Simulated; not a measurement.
Will Ta and W mix in Ta?

Level of theory: DFT PBEsol, scalar-relativistic, plane waves, PAW. (420 eV cutoff, 14×14×14 k-mesh, Gaussian smearing of 0.10 eV, no spin polarisation)

Reference structure (relaxed):

```xyz
3
Lattice="3.2793 0.0000 0.0000 0.0000 3.2793 0.0000 -1.6397 -1.6397 4.9295" Properties=species:S:1:pos:R:3 pbc="T T T"
Ta    0.0000    0.0000    0.0000
Ta    0.0000    0.0000    3.2863
Ta    1.6397    1.6397    1.6432
```

W takes some of the 3 Ta sites (atoms counted from 1 above); cell and atoms relax within the symmetry of each ordered start. Mixing energies are taken at zero smearing, per mixed site, over the two end members in this structure (Im-3m (229); 17.67 and 15.69 Å³/atom), which needn't be the usual structure of either.

Spin–orbit coupling is left out, which can shift energies with elements as heavy as these.

The lowest cell of each fraction:

```tsv
x(W)	sites with W	ΔH (meV/site)
0.333	1	-78.4
0.667	1 3	-116.8
```

**Question.** Read these as a regular solution, ΔH = Ω x(1 − x). What Ω does each fraction give, and does one Ω describe them?

**Answer.**
```
 x(W) x(1 − x)  Ω (meV) ideal entropy (k_B/site)
0.333    0.2222     -353                     0.637
0.667    0.2222     -525                     0.637
```

A least-squares fit gives Ω = -439 meV. The values spread by 173 meV, so the parabola is a rough summary: ordered cells differ in their arrangement as well as their fraction, and the curve can be lopsided.

**Question.** What does that say about mixing at finite temperature?

**Answer.** ΔH < 0 at all fractions computed: these ordered cells lie below the end members, which points to ordering rather than separation on cooling, though a random alloy needn't have ΔH < 0. The scale |Ω|/2k_B = 2550 K shows how far up ordering could reach in mean field, but these are already ordered cells, so a random alloy would lie higher. The estimate takes small ordered cells for a random alloy and leaves out vibrations, short-range order, melting and other structures, so it gives a scale, not a phase diagram.

Cost: 4 runs of about 6.2 core-minutes in all, on Arm Neoverse V1 (shared hosts).